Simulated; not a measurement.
Crystal: YC2.

```xyz
3
Lattice="-1.8385 1.8385 3.0941 1.8385 -1.8385 3.0941 1.8385 1.8385 -3.0941" Properties=species:S:1:pos:R:3 pbc="T T T"
Y     0.0000    0.0000    0.0000
C     0.0000    0.0000    3.7432
C     0.0000    0.0000    2.4450
```

Base run:

* Program: an electronic-structure code
* Functional: PBEsol
* Potentials or basis: built-in PAW
* Cutoff: 420 eV (not typed: the program's choice for these potentials)
* k mesh: 10 × 10 × 10
* Occupations: fermi-dirac, width 0.05 eV
* Spin: no spin polarisation
* Hubbard terms: Y d U = 3 eV

Its results: band gap on the k mesh none (metal or under the smearing width); pressure -0.2 GPa; largest force 0.360 eV/Å.

Question: The run is repeated on the same cell with these changes: hubbard terms from Y d U = 3 eV to Y d U = 4 eV. What comes out?

Answer: Band gap on the k mesh none (metal or under the smearing width); pressure 1.0 GPa; largest force 0.402 eV/Å.

Caveats: U without spin polarisation on a metal has little footing; the PAW data sets come from PBE, with cores solved anew for the run's functional, which leaves a small shift of forces and pressure; the U is typed as a test and isn't derived for this compound.

Cost: of two timed runs behind this (inputs of 3 atoms), the shorter took 6.7 s of wall time and the longer 6.8 s, on 2 threads of Arm Neoverse V2. Launch command: `dft run input.yaml --threads 2 --pin off --max-ram 5632MiB --backend cpu --events-out ev --progress --plain --runs-dir out`. The hosts were shared with other jobs. The program was a development build.
